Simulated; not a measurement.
ZnF2 with Cl replacing F: Gradients around a point defect

Defect: Cl replacing F, neutral cell, 24 atoms; a supercell of ZnF2 (space group Pbcn) built from a Materials Project structure (computed, not necessarily an observed phase), with the ions relaxed around the defect (PBE).

```yaml
crystal:
  lattice:
    - [0.00000, 5.65624, 5.14289]
    - [4.68135, 0.00000, 5.14289]
    - [4.68135, 5.65624, 0.00000]
  atoms:
    - { symbol: Zn, position: [0.45575, 0.29524, 0.21076] }
    - { symbol: Zn, position: [0.96670, 0.76812, 0.70573] }
    - { symbol: Zn, position: [0.54278, 0.71092, 0.28483] }
    - { symbol: Zn, position: [0.05540, 0.20832, 0.81416] }
    - { symbol: Zn, position: [0.05194, 0.20749, 0.27584] }
    - { symbol: Zn, position: [0.53776, 0.70554, 0.79246] }
    - { symbol: Zn, position: [0.48451, 0.28722, 0.68883] }
    - { symbol: Zn, position: [0.95307, 0.78925, 0.21007] }
    - { symbol: Cl, position: [0.92813, 0.12787, 0.65829] }
    - { symbol: F, position: [0.47532, 0.60306, 0.12995] }
    - { symbol: F, position: [0.78590, 0.13264, 0.11917] }
    - { symbol: F, position: [0.29816, 0.62693, 0.59572] }
    - { symbol: F, position: [0.35823, 0.22456, 0.54084] }
    - { symbol: F, position: [0.85606, 0.71801, 0.03998] }
    - { symbol: F, position: [0.38869, 0.04151, 0.21847] }
    - { symbol: F, position: [0.87876, 0.53523, 0.73204] }
    - { symbol: F, position: [0.11840, 0.46193, 0.27585] }
    - { symbol: F, position: [0.60866, 0.95360, 0.77541] }
    - { symbol: F, position: [0.16056, 0.29000, 0.95111] }
    - { symbol: F, position: [0.64565, 0.76780, 0.46168] }
    - { symbol: F, position: [0.71582, 0.37124, 0.37221] }
    - { symbol: F, position: [0.20762, 0.87029, 0.90648] }
    - { symbol: F, position: [0.49298, 0.41279, 0.88006] }
    - { symbol: F, position: [0.03314, 0.89044, 0.36007] }
```

Atom numbers follow the list; atoms alike are taken as one site, whose name carries the number of the first.

The defect sits at fractional position (0.9281, 0.1279, 0.6583).

Level of theory: DFT, PBE, plane waves and PAW, scalar-relativistic, 420 eV cutoff, Γ-centred 3×3×3 k-points, Fermi–Dirac smearing 0.01 eV.

C_Q = eQV_zz/h, which is 24.18 MHz for Q = 1 b and V_zz = 10²¹ V/m²; η = (V_xx − V_yy)/V_zz.

Moments used: Q(35Cl) = -81.12 mb; Q(67Zn) = 122.0 mb. A dash for C_Q marks nuclei without such a moment.

The last gradient column comes from a run on the pure host: its own cell of 12 atoms at the same lattice, PBE, 6×5×5 k-points, ions relaxed with PBE. Small differences can come from the two k-meshes. Its pressure is 6 GPa.

Question: List the sites by distance from the defect with their parameters.

Answer: The run is not spin-polarised.

```csv
site,atoms alike,distance (Å),V_zz (10²¹ V/m²),η,C_Q (MHz),V_zz (η) in the pure host
Cl,1,0.00,-8.29,0.83,16.3,F -8.62 (0.60)
Zn4,1,2.22,-2.86,0.72,-8.44,-0.97 (0.11)
Zn2,1,2.26,-2.90,0.78,-8.55,-0.97 (0.11)
Zn5,1,2.29,-2.99,0.28,-8.81,-0.97 (0.11)
F23,1,2.77,-9.77,0.51,–,-8.62 (0.60)
F18,1,2.80,8.22,0.89,–,-8.62 (0.60)
F24,1,2.82,-8.28,0.37,–,-8.62 (0.60)
F21,1,2.83,-8.46,0.55,–,-8.62 (0.60)
Zn7,1,2.90,2.39,0.57,7.05,-0.97 (0.11)
Zn3,1,4.07,-1.29,0.35,-3.80,-0.97 (0.11)
F10,1,4.44,-8.60,0.63,–,-8.62 (0.60)
```

The nearest sites are listed, then the nearest (where missing) and the farthest of each element: 11 of 24 sites, with |V_zz| up to 8.65 on the others.

Against the pure host, among the host's own atoms, the gradient tensor moves most on Zn2 at 2.26 Å, by 3.21 along its most changed direction (V_zz from -0.97 to -2.90, now along another axis); on F10, the farthest listed (4.44 Å), it moves by 0.56. On Zn4, Zn2, F18 and Zn7 the largest value lies along another axis than in the host, so the two V_zz can't be compared directly.

The impurity has 3 Zn at 2.22–2.29 Å; also 1 Zn at 2.90 Å.

The defect repeats with the cell of 24 atoms, so it feels its images. Zn3 and F10 lie about as near to a second image as to the first, so V_zz and η there (zeros too) aren't those beside a lone defect. The cell keeps the host's lattice, and with the defect in it the PBE pressure is 10 GPa. Where η is near 1 the sign of V_zz means little.

Run times: of two timed runs behind this (inputs of 12 to 24 atoms), the shorter needed 60 s of wall time and the longer 4.9 min, on one thread of Arm Neoverse V1 or Arm Neoverse V2. Launch command: `dft run input.yaml --threads 1 --pin off --max-ram 3072MiB --backend cpu --events-out ev --progress --plain --runs-dir out`. The machines were shared with other jobs. The program was a development build.
